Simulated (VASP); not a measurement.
A run of VASP 6.6.1 is set up as follows.

File INCAR:

```
SYSTEM = ZrSeS
ALGO = Fast
DIPOL = 0.5 0.5 0.501
EDIFF = 1E-6
ENCUT = 520
GGA = PE
IDIPOL = 3
ISIF = 2
ISMEAR = 0
IVDW = 12
LASPH = .True.
LCHARG = .False.
LDIPOL = .True.
LREAL = .False.
LWAVE = .False.
NBANDS = 19
NELM = 100
PREC = Accurate
SIGMA = 0.02
```

File KPOINTS:

```
k-points
0
Gamma
  12 12 1
  0 0 0
```

The input POSCAR:

```
ZrSeS
1.0
    3.7007815033      0.0000000000      0.0000000000
   -1.8503907517      3.2049707957      0.0000000000
    0.0000000000      0.0000000000     32.1059203478
Se Zr S
1 1 1
Direct
    0.3333333333      0.6666666667      0.4524799484
    0.6666666667      0.3333333333      0.5038163394
    0.0000000000      0.0000000000      0.5474378581
```

Potentials or basis: VASP PAW PBE potentials, release 64 (Se, Zr_sv, S).

Run with:

```console
$ cat potpaw_PBE.64/Se/POTCAR potpaw_PBE.64/Zr_sv/POTCAR potpaw_PBE.64/S/POTCAR > POTCAR
$ mpirun -np 1 vasp_std > vasp.out
```

**Question.** What does it give for the dispersion energy per atom?

**Answer.** -0.259 eV.

**Question.** What does it give for the largest force?

**Answer.** 0.017 eV/Å.

Forces in eV/Å, atoms in the order of the input:
```
Se   0.000  0.000 -0.017
Zr   0.000  0.000  0.002
S    0.000  0.000  0.014
```

Cost: the PBE+D3(BJ) single point behind this (3 atoms in its input) took 5 min on one MPI rank of Intel Xeon 6975P-C (Granite Rapids). The host was shared with other jobs, which can slow a run.
